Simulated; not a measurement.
Crystal: ZrBr.

```xyz
4
Lattice="3.4544 0.0000 0.0000 -1.7272 2.9916 0.0000 0.0000 0.0000 9.9889" Properties=species:S:1:pos:R:3 pbc="T T T"
Zr    0.0000    1.9944    3.7610
Zr    1.7272    0.9972    6.2279
Br    0.0000    1.9944    8.1651
Br    1.7272    0.9972    1.8238
```

The cell comes from a database or a generator and needn't be the stable form of this composition.

Base run:

```yaml
Program: an electronic-structure code
Functional: LDA
Potentials_or_basis: built-in PAW
Cutoff: "420 eV (not typed: the program's choice for these potentials)"
k_mesh: 9 × 9 × 3
Occupations: gaussian, width 0.02 eV
Spin: no spin polarisation
```

Its results: band gap on the k mesh none (metal or under the smearing width); pressure -4.9 GPa; largest force 0.438 eV/Å.

Q: The run is repeated on the same cell with these changes: functional from LDA to PBEsol; occupations from gaussian, width 0.02 eV to gaussian, width 0.05 eV. What comes out?

A: Band gap on the k mesh none (metal or under the smearing width); pressure -2.9 GPa; largest force 0.285 eV/Å.

Caveats: the PAW data sets come from PBE, with cores solved anew for the run's functional, which leaves a small shift of forces and pressure; this functional lacks dispersion, which binds the layers, so the pressure and a relaxed spacing across them are unreliable (some runs).

Wall-clock times with 4 atoms in the input: LDA single point, 2.5 s; PBEsol single point, 3.1 s. They ran on 2 threads of Arm Neoverse V1. Launch command: `dft run input.yaml --threads 2 --pin off --max-ram 5632MiB --backend cpu --events-out ev --progress --plain --runs-dir out`. Each time covers all that its run computed. The hosts were shared, so the times are rough. The program was a development build.
